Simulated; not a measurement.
# Calculated field gradients at the nuclei for Rb4CdBr6

The cell is a computed structure from the Materials Project (it need not be an observed phase), taken as it stands.

Space group R-3c:H (No. 167); a = 13.1131, c = 16.3445 Å, γ = 120.00°.

| site | Wyckoff | site symmetry | x | y | z |
| --- | --- | --- | --- | --- | --- |
| Rb1 | 18e | .2 | 0.9554 | 0.6667 | 0.4167 |
| Rb7 | 6a | 32 | 0.0000 | 0.0000 | 0.7500 |
| Cd | 6b | -3. | 0.0000 | 0.0000 | 0.5000 |
| Br | 36f | 1 | 0.0301 | 0.1889 | 0.4002 |

One atom of each set is listed; the run and its k-mesh use a cell of 22 atoms with edges of 9.33, 9.33, 9.33 Å.

Method: Kohn–Sham DFT, PBE, plane waves and PAW, scalar-relativistic, 420 eV cutoff, Γ-centred 3×3×3 k-points, Fermi–Dirac smearing 0.02 eV.

V_zz is the principal component of the electric field gradient with the largest magnitude, η = (V_xx − V_yy)/V_zz and C_Q = eQV_zz/h.

Rb-85: I = 5/2, Q = 276.0 mb; ⁷⁹Br: I = 3/2, Q = 308.7 mb. Nuclear quadrupole moments: year-2017 set (Pyykkö).

```csv
site,atoms,first shell,V_zz (10²¹ V/m²),η,C_Q (MHz)
Rb1,6,8 Br at 3.50–3.65 Å,-2.39,0.14,-16.0
Rb7,2,6 Br at 3.37 Å,-4.55,0.00,-30.3
Cd,2,6 Br at 2.82 Å,-0.12,0.00,–
Br,12,1 Cd at 2.82 Å,14.91,0.13,111
```

An axis of threefold or higher order runs through Rb7 and Cd, so V_zz lies along it and η is zero. At Br V_zz points along its bond to Cd (within 2°).

Cd has no stable isotope with a ground-state quadrupole moment in the table, so no C_Q is given.

Without spin–orbit coupling (the program notes it for Cd and Rb) the gradients can shift by some per cent, and by up to a factor of two, as the program warns.

Timing: the run behind this (22 atoms in its input) took 36 s on one thread of Intel Xeon 6975P-C (Granite Rapids). Launch command: `dft run input.yaml --threads 1 --pin off --max-ram 2560MiB --backend cpu --events-out ev --progress --plain --runs-dir out`. The host was shared, so the time is rough. The program was a development build.
